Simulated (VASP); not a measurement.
# GaN: convergence, energy along a vibration (SMASS = -2)

GaN, F-43m (no. 216), atoms displaced along the mode, 2 atoms in the cell. R2SCAN, energy along a line of displacements; PAW potentials Ga_d, N (PBE set). VASP 6.6.1.

Wanted: harmonic frequency within 1 %.

Space group without the displacement: F-43m (no. 216); Mode: optical mode at Gamma along x; Step along the mode (Å): 0.02.

POSCAR:
```
GaN
1.0
    0.0000000000      2.2535006075      2.2535006075
    2.2535006075      0.0000000000      2.2535006075
    2.2535006075      2.2535006075      0.0000000000
Ga N
1 1
Direct
    0.0029693839     -0.0029693839     -0.0029693839
    0.7352192223      0.7647807777      0.7647807777

    0.0033457542   0.0000000000   0.0000000000
   -0.0166542458   0.0000000000   0.0000000000
```

The series start from k mesh: 6 × 6 × 6; Cutoff (eV): 520; Step along the mode (Å): 0.02; Precision and projection: Accurate, reciprocal space. Each series keeps the choices made before it, and each single choice may use up half of a tolerance.

## k mesh

| k mesh | Harmonic frequency (THz) |
|---|---|
| 3 × 3 × 3 | 16.4 |
| 4 × 4 × 4 | 16.39 |
| 5 × 5 × 5 | 16.39 |
| 6 × 6 × 6 | 16.39 |
| 7 × 7 × 7 | 16.39 |
| 9 × 9 × 9 (reference) | 16.39 |

Chosen: 3 × 3 × 3, the loosest value from which every tighter one stays within half of the tolerance.

## Cutoff (eV)

| Cutoff (eV) | Harmonic frequency (THz) |
|---|---|
| 280 | 16.46 |
| 340 | 16.43 |
| 400 | 16.42 |
| 460 | 16.4 |
| 520 | 16.4 |
| 600 (reference) | 16.42 |

Chosen: 280.

A joint check of all choices isn't shown.

## The input

INCAR:
```
  METAGGA = R2SCAN
  LMIXTAU = T
  PREC = Accurate
  ENCUT = 280
  EDIFF = 1E-7
  ALGO = Normal
  LREAL = F
  LASPH = T
  ISMEAR = 0
  SIGMA = 0.03
  ISYM = 0
  LWAVE = F
  LCHARG = F
  IBRION = 0
  SMASS = -2
  POTIM = 1
  NSW = 9
  NELMIN = 4
  IWAVPR = 11
  KPAR = 2
```

KPOINTS:
```
Automatic mesh
0
Gamma
  3 3 3
  0 0 0
```

Commands:
```
cat potpaw_PBE.64/Ga_d/POTCAR potpaw_PBE.64/N/POTCAR > POTCAR
mpirun -np 2 vasp_std > vasp.out
```

The chosen input took VASP 6.6.1 221 s on 2 cores (Intel Xeon Platinum 8259CL @ 2.50GHz (Skylake/Cascade Lake)), a shared host.
